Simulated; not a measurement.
# Sr2NiWO6 (I4/m): which magnetic order lies lowest

An exercise on one series of results from a longer session: the logs are not shown, and one member is left open.

Method: DFT PBE, scalar-relativistic, plane waves, PAW.

## Starting point

The structure is tetragonal, space group I4/m (No. 87). Conventional cell: a = 5.589 Å, b = 5.589 Å, c = 8.012 Å, α = 90.00°, β = 90.00°, γ = 90.00°. Sr (site symmetry -4) has 8 O at 2.61 to 2.80 Å as nearest neighbours. Ni (site symmetry 4/m) is surrounded by 6 O at 2.07 Å. Around W (site symmetry 4/m) lie 6 O at 1.93 Å. O (site symmetry m) is surrounded by 1 W at 1.93 Å and 1 Ni at 2.07 Å and 2 Sr at 2.61 Å. O (site symmetry 4) has 1 W at 1.93 Å and 1 Ni at 2.07 Å and 4 Sr at 2.80 Å as nearest neighbours.

Structure file:

```xyz
10
Lattice="-2.7947 2.7947 4.0060 2.7947 -2.7947 4.0060 2.7947 2.7947 -4.0060" Properties=species:S:1:pos:R:3 pbc="T T T"
Sr    0.0000    2.7947    2.0030
Sr    2.7947    0.0000    2.0030
Ni    0.0000    0.0000    0.0000
W     0.0000    0.0000    4.0060
O     1.6625    1.2287    0.0000
O     1.5660   -1.1322    4.0060
O     1.1322    1.5660    4.0060
O     1.2287    3.9269    0.0000
O     0.0000    0.0000    2.0712
O     0.0000    0.0000    5.9407
```

An earlier run at PBE left this cell at 12.515 Å³/atom and 0.00 GPa (6×6×6 mesh).

The first run:

input.yaml

```yaml
crystal:
  lattice:
    - [2.7947171786, -2.7947171786, -4.0059512293]
    - [2.7947171786, 2.7947171786, -4.0059512293]
    - [5.5894343571, 0.0, 8.0119024587]
  atoms:
    - { symbol: Sr, position: [-0.625, 0.375, 0.125] }
    - { symbol: Sr, position: [0.125, 0.125, 0.375] }
    - { symbol: Ni, position: [0.0, 0.0, 0.0], spin: 2.0 }
    - { symbol: W, position: [-0.25, -0.25, 0.25] }
    - { symbol: O, position: [-0.0711107918, 0.3685524253, 0.1487208168] }
    - { symbol: O, position: [0.0926425622, -0.3124741707, 0.3900841957] }
    - { symbol: O, position: [-0.4288892082, 0.1314475747, 0.3512791832] }
    - { symbol: O, position: [-0.5926425622, 0.8124741707, 0.1099158043] }
    - { symbol: O, position: [-0.1292548274, -0.1292548274, 0.1292548274] }
    - { symbol: O, position: [-0.3707451726, -0.3707451726, 0.3707451726] }
    - { symbol: Sr, position: [-0.125, 0.875, 0.625] }
    - { symbol: Sr, position: [0.625, 0.625, 0.875] }
    - { symbol: Ni, position: [0.5, 0.5, 0.5], spin: -2.0 }
    - { symbol: W, position: [0.25, 0.25, 0.75] }
    - { symbol: O, position: [0.4288892082, 0.8685524253, 0.6487208168] }
    - { symbol: O, position: [0.5926425622, 0.1875258293, 0.8900841957] }
    - { symbol: O, position: [0.0711107918, 0.6314475747, 0.8512791832] }
    - { symbol: O, position: [-0.0926425622, 1.3124741707, 0.6099158043] }
    - { symbol: O, position: [0.3707451726, 0.3707451726, 0.6292548274] }
    - { symbol: O, position: [0.1292548274, 0.1292548274, 0.8707451726] }
basis:
  ecutwfc: 420
  ecutrho_ratio: 4
kpoints:
  mp_grid: { grid: [4, 4, 2] }
hamiltonian:
  xc: pbe
scf:
  occupations: { method: gaussian, width: 0.05 }
  lower_state_search: "off"
output:
  forces: true
  stress: true
  eigenvalues: true
  populations: true
magnetization:
  spin_polarized: true
```

Launch:

```
dft run input.yaml --threads 8 --pin off --max-ram 22528MiB --backend cpu --events-out ev --progress --plain --runs-dir out
```

Steps of the session up to this table: Antiferromagnetic, propagation vector (1/2, 0, 1/2); Antiferromagnetic, propagation vector (1, 1, 1); Antiferromagnetic, propagation vector (1/2, 1/2, 0); No spin polarisation.

One table of the session follows, with a row left open; its other results are not shown here.

It belongs to the step «The orders side by side». 

```
                                              order  above the lowest (meV/atom)  largest moment (μB)  pressure (GPa)  gap on the mesh (eV)
                                      ferromagnetic                          4.6                 1.58             0.0                  1.05
antiferromagnetic, propagation vector (1/2, 0, 1/2)                          0.0                 1.55            -0.1                  1.54
    antiferromagnetic, propagation vector (1, 1, 1)                            ?                    ?               ?                     ?
antiferromagnetic, propagation vector (1/2, 1/2, 0)                          4.2                 1.58             0.0                  1.18
                               no spin polarisation                         76.6                 0.00            -0.6                  0.00
```

**Question.** Estimate the row for antiferromagnetic, propagation vector (1, 1, 1).

The run gave: above the lowest (meV/atom): 4.3; largest moment (μB): 1.58; pressure (GPa): 0.0; gap on the mesh (eV): 1.05. In the column «above the lowest (meV/atom)» it lies between antiferromagnetic, propagation vector (1/2, 1/2, 0) (4.2) and ferromagnetic (4.6).

The first row is the run of the earlier session that started with parallel moments (-2672.5885 eV/atom).

To keep in mind: Only these orders were tried, at zero temperature; the one found in experiment may not be among them.

Wall times with 10 to 20 atoms in the input, where recorded: PBE single point (4 runs), 1.2 to 6.6 s each; PBE cell relaxation (2 runs), 21 to 37 s each. They ran on 8 threads of AMD EPYC 9R45 (Zen 5). The times give a sense of scale, and aren't a controlled comparison. The hosts were shared, so the times are rough. The program was a development build.
